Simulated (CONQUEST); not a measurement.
# TiCo (Pm-3m) in CONQUEST: reference runs

Aim: a first look at TiCo with PBE, on the cell as given and on a disturbed one.

All numbers are computed with CONQUEST 1.3; they aren't measurements. Logs are shortened: lines on timing, memory, paths and dates and some standing lists are left out, and cuts for length are marked.

## (1) Starting point

Symmetry: Pm-3m, No. 221, cubic system. Conventional cell: a = 2.986 Å, b = 2.986 Å, c = 2.986 Å, α = 90.00°, β = 90.00°, γ = 90.00°. Around Co (site symmetry m-3m) lie 8 Ti at 2.59 Å. Ti (site symmetry m-3m) is surrounded by 8 Co at 2.59 Å.

The cell comes from a database or a generator and needn't be the stable form of this composition.

## (2) Single point, PBE, collinear spin, ferromagnetic start

Conquest_input

```
IO.Title TiCo
IO.Coordinates coords.dat
IO.FractionalAtomicCoords T
IO.Iprint 2
IO.Iprint_init 1
General.NumberOfSpecies 2
General.PseudopotentialType hamann
AtomMove.TypeOfRun static
AtomMove.FullStress T
Grid.GridCutoff 150
DM.SolutionMethod diagon
Diag.MPMesh T
Diag.GammaCentred T
Diag.MPMeshX 9
Diag.MPMeshY 9
Diag.MPMeshZ 9
Diag.kT 0.00183747
minE.SCTolerance 1e-6
SC.MaxIters 100
IO.AtomChargeOutput T
Spin.SpinPolarised T
Spin.FixSpin F
SC.LinearMixingFactor 0.3
SC.MaxPulay 8
IO.DumpChargeDensity T
IO.DumpESPot T
%block ChemicalSpeciesLabel
1 58.930 Co
2 47.880 Ti
%endblock
%block Co
Atom.SpinNeUp 9.5000
Atom.SpinNeDn 7.5000
%endblock
%block Ti
Atom.SpinNeUp 6.5000
Atom.SpinNeDn 5.5000
%endblock
```

coords.dat

```
    5.6429319488     0.0000000000     0.0000000000
    0.0000000000     5.6429319488     0.0000000000
    0.0000000000     0.0000000000     5.6429319488
2
  0.5000000000   0.5000000000   0.5000000000 1 T T T
  0.0000000000   0.0000000000   0.0000000000 2 T T T
```

Potentials or basis: PseudoDojo NC PBE, DZP, grid cutoff 150 Ha.

Launch:

```console
$ OMP_NUM_THREADS=1 Conquest
```

The program printed:

```text
Simulation cell dimensions:     5.6429 a0 x     5.6429 a0 x     5.6429 a0

      Atomic coordinates (a0)
         Atom         X         Y         Z  Species
            1    2.8215    2.8215    2.8215        1
            2    0.0000    0.0000    0.0000        2

         Monkhorst-Pack mesh:   9 x   9 x   9 gamma-centred
        This calculation includes non-local pseudopotentials,
         with a maximum core radius of      8.22691935

    Job title: TiCo
    Job to be run: static calculation

    Ground state search:
      Support functions represented with PAO basis
      1:1 PAO to SF mapping
      Spin-polarised electrons; population difference free
      Solving for the K matrix using diagonalisation
      Using Fermi-Dirac smearing

    Integration grid size:     32 x   32 x   32

    Integration grid spacing:  0.176 a0 x 0.176 a0 x 0.176 a0

    Number of species:  2
    --------------------------------------------------------
    |   #  mass (au)  Charge (e)  SF Rad (a0)  NSF  Label  |
    --------------------------------------------------------
    |   1     58.930      17.000        7.054   19  Co     |
    |   2     47.880      12.000        8.464   19  Ti     |
    --------------------------------------------------------
          SCF tolerance:                 0.00000100
          SCF iterations:               100

    The functional used will be GGA PBE96

           radial cut-off to be used is taken to be max PAO cut-off radius for this species:    6.783857

           greatest ang. mom. for making density from PAOs:  2

           radial cut-off to be used is taken to be max PAO cut-off radius for this species:    8.226919

           greatest ang. mom. for making density from PAOs:  2
    Minimum blocs/proc is      512. Maximum blocs/proc is      512
    set_atom_dens: In set_atomic_density, electrons (spin=1):      16.000000000000
    set_atom_dens: In set_atomic_density, electrons (spin=2):      13.000000000000
 matrix_size & matrix_size_padH =           38          38

    Screened ion int: energy:    -165.956789170211 Ha

    new_SC_potl: Starting.  Tolerance:  0.10000E-05

    PulayMixSC: Starting Pulay mixing, A_up =  0.300 A_dn =  0.300
    PulayMixSC: Spin populations are to be relaxed.
          Harris-Foulkes Energy            :      -212.420939250403791 Ha
          GroundState Energy (E-(1/2)TS)   :      -212.421230520667791 Ha
          Free Energy (E-TS)               :      -212.421521790931791 Ha
          DFT Total Energy                 :      -212.161071268716910 Ha
          Total number of electrons        :        28.999999999998188
          Number of electrons spin up      :        15.999999999998911
          Number of electrons spin down    :        12.999999999999275
          Spin polarisation (NeUP - NeDN)  :         2.999999999999636
    PulayMixSC: Pulay iteration     1 residual:              0.13398E-01
          Harris-Foulkes Energy            :      -212.614272969325384 Ha
          GroundState Energy (E-(1/2)TS)   :      -212.614726698868594 Ha
          Free Energy (E-TS)               :      -212.615180428411804 Ha
          DFT Total Energy                 :      -208.015135098649353 Ha
          Total number of electrons        :        29.000009588451462
          Number of electrons spin up      :        15.682488090677436
          Number of electrons spin down    :        13.317521497774024
          Spin polarisation (NeUP - NeDN)  :         2.364966592903412
    PulayMixSC: Pulay iteration     2 residual:              0.31857E-01
          Harris-Foulkes Energy            :      -212.413837561643561 Ha
          GroundState Energy (E-(1/2)TS)   :      -212.414192134156110 Ha
          Free Energy (E-TS)               :      -212.414546706668659 Ha
          DFT Total Energy                 :      -212.240713421370003 Ha
          Total number of electrons        :        29.000011253862702
          Number of electrons spin up      :        15.645274678894220
          Number of electrons spin down    :        13.354736574968481
          Spin polarisation (NeUP - NeDN)  :         2.290538103925739
    PulayMixSC: Pulay iteration     3 residual:              0.97976E-02
          Harris-Foulkes Energy            :      -212.405673682249301 Ha
          GroundState Energy (E-(1/2)TS)   :      -212.406015250144151 Ha
          Free Energy (E-TS)               :      -212.406356818038972 Ha
          DFT Total Energy                 :      -212.399852445678334 Ha
          Total number of electrons        :        29.000033234183867
          Number of electrons spin up      :        14.924518114193878
          Number of electrons spin down    :        14.075515119989991
          Spin polarisation (NeUP - NeDN)  :         0.849002994203888
    PulayMixSC: Pulay iteration     4 residual:              0.15398E-02
          Harris-Foulkes Energy            :      -212.405402524485453 Ha
          GroundState Energy (E-(1/2)TS)   :      -212.405742634671014 Ha
          Free Energy (E-TS)               :      -212.406082744856576 Ha
          DFT Total Energy                 :      -212.403982643675988 Ha
          Total number of electrons        :        29.000034031630051
          Number of electrons spin up      :        14.869564324299773
          Number of electrons spin down    :        14.130469707330279
          Spin polarisation (NeUP - NeDN)  :         0.739094616969494
    PulayMixSC: Pulay iteration     5 residual:              0.84321E-03
          Harris-Foulkes Energy            :      -212.405437710654667 Ha
          GroundState Energy (E-(1/2)TS)   :      -212.405769340909046 Ha
          Free Energy (E-TS)               :      -212.406100971163454 Ha
          DFT Total Energy                 :      -212.405409703775462 Ha
          Total number of electrons        :        29.000032528751372
          Number of electrons spin up      :        14.858185533462796
          Number of electrons spin down    :        14.141846995288576
          Spin polarisation (NeUP - NeDN)  :         0.716338538174220
    PulayMixSC: Pulay iteration     6 residual:              0.60877E-03
          Harris-Foulkes Energy            :      -212.405422993943489 Ha
          GroundState Energy (E-(1/2)TS)   :      -212.405755131690853 Ha
          Free Energy (E-TS)               :      -212.406087269438217 Ha
[... 45 lines left out ...]
          DFT Total Energy                 :      -212.405711245950130 Ha
          Total number of electrons        :        29.000031573139722
          Number of electrons spin up      :        14.923653648700189
          Number of electrons spin down    :        14.076377924439534
          Spin polarisation (NeUP - NeDN)  :         0.847275724260655
    PulayMixSC: Pulay iteration    12 residual:              0.11102E-03
          Harris-Foulkes Energy            :      -212.405705620070023 Ha
          GroundState Energy (E-(1/2)TS)   :      -212.406019073257255 Ha
          Free Energy (E-TS)               :      -212.406332526444515 Ha
          DFT Total Energy                 :      -212.405705510901328 Ha
          Total number of electrons        :        29.000030342756645
          Number of electrons spin up      :        14.908271134680621
          Number of electrons spin down    :        14.091759208076025
          Spin polarisation (NeUP - NeDN)  :         0.816511926604596
    PulayMixSC: Pulay iteration    13 residual:              0.16630E-04
          Harris-Foulkes Energy            :      -212.405705476740877 Ha
          GroundState Energy (E-(1/2)TS)   :      -212.406018957638878 Ha
          Free Energy (E-TS)               :      -212.406332438536879 Ha
          DFT Total Energy                 :      -212.405705449704271 Ha
          Total number of electrons        :        29.000031418374686
          Number of electrons spin up      :        14.907938739505040
          Number of electrons spin down    :        14.092092678869646
          Spin polarisation (NeUP - NeDN)  :         0.815846060635394
    PulayMixSC: Pulay iteration    14 residual:              0.12341E-04
          Harris-Foulkes Energy            :      -212.405704648055746 Ha
          GroundState Energy (E-(1/2)TS)   :      -212.406018772488551 Ha
          Free Energy (E-TS)               :      -212.406332896921327 Ha
          DFT Total Energy                 :      -212.405704652077333 Ha
          Total number of electrons        :        29.000032306301875
          Number of electrons spin up      :        14.905667726405678
          Number of electrons spin down    :        14.094364579896196
          Spin polarisation (NeUP - NeDN)  :         0.811303146509482
    PulayMixSC: Pulay iteration    15 residual:              0.41958E-05
          Harris-Foulkes Energy            :      -212.405704878633799 Ha
          GroundState Energy (E-(1/2)TS)   :      -212.406018788442822 Ha
          Free Energy (E-TS)               :      -212.406332698251873 Ha
          DFT Total Energy                 :      -212.405704877796097 Ha
          Total number of electrons        :        29.000033496054925
          Number of electrons spin up      :        14.906308560083760
          Number of electrons spin down    :        14.093724935971164
          Spin polarisation (NeUP - NeDN)  :         0.812583624112596
    PulayMixSC: Pulay iteration    16 residual:              0.74270E-06
    PulayMixSC: Reached SCF tolerance of  0.74270E-06 after     16 iterations
      | Number of electrons (u/d)=        14.906309       14.093725
      |* band energy as 2Tr[K.H] =       -40.909322721657659 Ha
      |  screened ion-ion energy =      -165.956789170210953 Ha
      |  Ha correction           =         0.454181610646093 Ha
      |  XC correction           =        -5.993773098439579 Ha
      | GS Energy as E-(1/2)TS   =      -212.406018788442822 Ha
      | Free Energy as E-TS      =      -212.406332698251873 Ha
      |* Harris-Foulkes energy   =      -212.405704878633799 Ha
      |* DFT total energy        =      -212.405704877796097 Ha
      |  estimated accuracy      =        -0.000000000837701 Ha

    force: Forces on atoms (Ha/a0)
    force:  Atom   X              Y              Z
    force:     1  -0.0000000000  -0.0000000000  -0.0000000000
    force:     2   0.0000000000  -0.0000000000   0.0000000000

    force: Maximum force :        0.00000000(Ha/a0) on atom         1 in z direction
    force: Force Residual:        0.00000000 Ha/a0
    force: Total stress:         -1.66580015     0.00000000     0.00000000 GPa
                             0.00000000    -1.66580015     0.00000000
                             0.00000000     0.00000000    -1.66580015
    force: Average pressure:      1.66580015 GPa

    force: Finished force
    get_E_and_F: Change in energy during last step of electronic optimisation: -0.23058E-06

    BIBLIOGRAPHY: Please consider citing the following references in the conquest.bib file

    CONQUEST:         Bowler2002pt, Miyazaki2004, Nakata2020
    Basis:            Bowler2019
    DM:               Bowler:2006xr
    Pseudopotentials: Hamann2013, Bowler2019
    XC functional:    Perdew1996
```

Run time: 10 min. Hardware: 1 thread of Intel Xeon Platinum 8488C (Sapphire Rapids), shared host; peak memory 0.72 GiB.

What came out:

| Quantity | Value |
| --- | --- |
| Free energy | -5779.8708 eV |
| Pressure | 1.7 GPa |
| Band gap on the k mesh | none (metal or under the smearing width) |
| Net moment | 0.81 μB per cell |
| Site moments | Co +0.95; Ti -0.14 μB |
| Mulliken charges | Co -0.24; Ti +0.24 e |

Caveat: Mulliken charges move with the basis; the basis of atomic orbitals isn't converged, which shifts pressures, moduli and gaps.

## (3) Single point, PBE, collinear spin, ferromagnetic start (atoms moved at random, drawn with an rms of 0.05 Å)

Conquest_input: that of step 2 with these lines changed.

```diff
@@ -24,4 +24,2 @@
 SC.MaxPulay 8
-IO.DumpChargeDensity T
-IO.DumpESPot T
 %block ChemicalSpeciesLabel
```

coords.dat

```
    5.6429319488     0.0000000000     0.0000000000
    0.0000000000     5.6429319488     0.0000000000
    0.0000000000     0.0000000000     5.6429319488
2
  0.4966010000   0.5022710000   0.4944790000 1 T T T
  0.9963960000   0.9914520000   0.9952070000 2 T T T
```

Potentials or basis: PseudoDojo NC PBE, DZP, grid cutoff 150 Ha.

Launch:

```console
$ OMP_NUM_THREADS=1 Conquest
```

The program printed:

```text
Simulation cell dimensions:     5.6429 a0 x     5.6429 a0 x     5.6429 a0

      Atomic coordinates (a0)
         Atom         X         Y         Z  Species
            1    2.8023    2.8343    2.7903        1
            2    5.6226    5.5947    5.6159        2

         Monkhorst-Pack mesh:   9 x   9 x   9 gamma-centred
        This calculation includes non-local pseudopotentials,
         with a maximum core radius of      8.22691935

    Job title: TiCo
    Job to be run: static calculation

    Ground state search:
      Support functions represented with PAO basis
      1:1 PAO to SF mapping
      Spin-polarised electrons; population difference free
      Solving for the K matrix using diagonalisation
      Using Fermi-Dirac smearing

    Integration grid size:     32 x   32 x   32

    Integration grid spacing:  0.176 a0 x 0.176 a0 x 0.176 a0

    Number of species:  2
    --------------------------------------------------------
    |   #  mass (au)  Charge (e)  SF Rad (a0)  NSF  Label  |
[... 170 lines left out ...]
    PulayMixSC: Pulay iteration    16 residual:              0.96211E-06
    PulayMixSC: Reached SCF tolerance of  0.96211E-06 after     16 iterations
      | Number of electrons (u/d)=        14.906372       14.093659
      |* band energy as 2Tr[K.H] =       -40.908974002175668 Ha
      |  screened ion-ion energy =      -165.955181008961006 Ha
      |  Ha correction           =         0.452237823137838 Ha
      |  XC correction           =        -5.993677174156729 Ha
      | GS Energy as E-(1/2)TS   =      -212.405909826957213 Ha
      | Free Energy as E-TS      =      -212.406225443361450 Ha
      |* Harris-Foulkes energy   =      -212.405594210552977 Ha
      |* DFT total energy        =      -212.405594210541324 Ha
      |  estimated accuracy      =        -0.000000000011653 Ha

    force: Forces on atoms (Ha/a0)
    force:  Atom   X              Y              Z
    force:     1  -0.0000983666  -0.0037780990   0.0002191676
    force:     2   0.0000707368   0.0038058606  -0.0002909640

    force: Maximum force :        0.00380586(Ha/a0) on atom         2 in y direction
    force: Force Residual:        0.00380171 Ha/a0
    force: Total stress:         -1.53722956    -0.00477896     0.01407930 GPa
                            -0.00477896    -1.46690358     0.00454761
                             0.01407930     0.00454761    -1.57552796
    force: Average pressure:      1.52655370 GPa

    force: Finished force
    get_E_and_F: Change in energy during last step of electronic optimisation:  0.27699E-06

    BIBLIOGRAPHY: Please consider citing the following references in the conquest.bib file

    CONQUEST:         Bowler2002pt, Miyazaki2004, Nakata2020
    Basis:            Bowler2019
    DM:               Bowler:2006xr
    Pseudopotentials: Hamann2013, Bowler2019
    XC functional:    Perdew1996
```

It took 10 min on 1 thread of Intel Xeon Platinum 8488C (Sapphire Rapids), shared host; peak memory 0.72 GiB.

What came out:

* Free energy: -5779.8678 eV
* Pressure: 1.5 GPa
* Largest force: 0.196 eV/Å
* Band gap on the k mesh: none (metal or under the smearing width)
* Net moment: 0.81 μB per cell
* Site moments: Co +0.95; Ti -0.14 μB
* Mulliken charges: Co -0.23; Ti +0.23 e

Forces in eV/Å, atoms in the order of the input:
```
Co  -0.005 -0.194  0.011
Ti   0.004  0.196 -0.015
```

Stress tensor (GPa, compression positive):
```
 1.54  0.00 -0.01
 0.00  1.47  0.00
-0.01  0.00  1.58
```

Levels at points of the mesh, in eV from the Fermi level:
Spin up:
```csv
k point,band 13,band 14,band 15,band 16,band 17,band 18
"(0.00, 0.00, 0.00)",-1.89,-1.89,0.48,0.49,2.71,2.71
```
Spin down:
```
           k point  band 10  band 11  band 12  band 13  band 14  band 15  band 16  band 17  band 18  band 19
(0.00, 0.00, 0.00)    -3.59    -3.59    -1.30    -1.30    -1.30     1.01     1.02     2.79     2.79     2.80
```

Caveat: Mulliken charges move with the basis; the basis of atomic orbitals isn't converged, which shifts pressures, moduli and gaps.
